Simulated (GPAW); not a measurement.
Wanted: an ASE script for a GPAW 26.7.0 run.

```
Task                : relaxation of cell and atoms
Functional          : revPBE
Dispersion          : D4
Potentials or basis : the program's PAW data sets (release 1.2.1) made for this functional
Cutoff              : 600 eV
Basis               : pw
k mesh              : 8 × 8 × 8
Occupations         : fermi-dirac, width 0.05 eV
Spin                : no spin polarisation
Target pressure     : -2 GPa
Maxiter             : 150
Optimizer           : FIRE
Fmax                : 0.05 eV/Å
Max steps           : 60
Target pressure     : -2 GPa
Convergence         : density=1e-05 forces=0.0001
```

The structure of InAs lies in POSCAR:

```
InAs
1.0
    0.0000000000      3.0180000000      3.0180000000
    3.0180000000      0.0000000000      3.0180000000
    3.0180000000      3.0180000000      0.0000000000
In As
1 1
Direct
    0.0000000000      0.0000000000      0.0000000000
    0.7500000000      0.7500000000      0.7500000000
```

These files were run (other wordings do the same):

run.py

```python
from ase.calculators.mixing import SumCalculator
from ase.filters import FrechetCellFilter
from ase.io import read, write
from ase.optimize import FIRE
from ase.units import GPa
from dftd4.ase import DFTD4
from gpaw import GPAW, PW

atoms = read('POSCAR')

calc = GPAW(mode=PW(600),
            xc='revPBE',
            kpts={'size': (8, 8, 8), 'gamma': True},
            occupations={'name': 'fermi-dirac', 'width': 0.05},
            nbands=18,
            convergence={'density': 1e-05, 'forces': 0.0001},
            maxiter=150,
            txt='gpaw.txt')
atoms.calc = SumCalculator([calc, DFTD4(method='revpbe')])
opt = FIRE(FrechetCellFilter(atoms, scalar_pressure=-2 * GPa), trajectory='relax.traj', logfile='-')
done = opt.run(fmax=0.05, steps=60)
calc.write('gs.gpw')
write('result.traj', atoms)
print('Converged:', done)
print('Cell:', atoms.cell.cellpar().round(4))
print('Volume:', round(atoms.get_volume(), 4))
print(atoms.get_scaled_positions().round(5))
```

Potentials or basis: the program's PAW data sets (release 1.2.1) made for this functional, pw.

Run with:

```bash
$ OMP_NUM_THREADS=1 python run.py
```

Results of the run:

```json
{
  "Relaxed volume": "29.64 Å³/atom",
  "Relaxed cell": "a = 4.376 Å, b = 4.376 Å, c = 4.376 Å, α = 60.00°, β = 60.00°, γ = 60.00°",
  "Space group after relaxing (to 0.05 Å)": "F-43m (No. 216)",
  "Energy change on relaxing (the enthalpy is what falls)": "+5.0 meV/atom",
  "Ionic steps": "8",
  "Pressure after relaxing": "-2.2 GPa",
  "Band gap on the k mesh": "none (metal or under the smearing width)",
  "Dispersion energy per atom": "-0.497 eV"
}
```

Caveat: the real-space grid changes only in steps as the cell moves; pairwise dispersion overbinds metals, which lowers pressure and volume; this crystal is a semiconductor, whose small gap the functional closes, so the metal is an error of the method.

Wall time 3.5 min on 1 thread of Arm Neoverse V1 (shared host), peak memory 0.36 GiB.
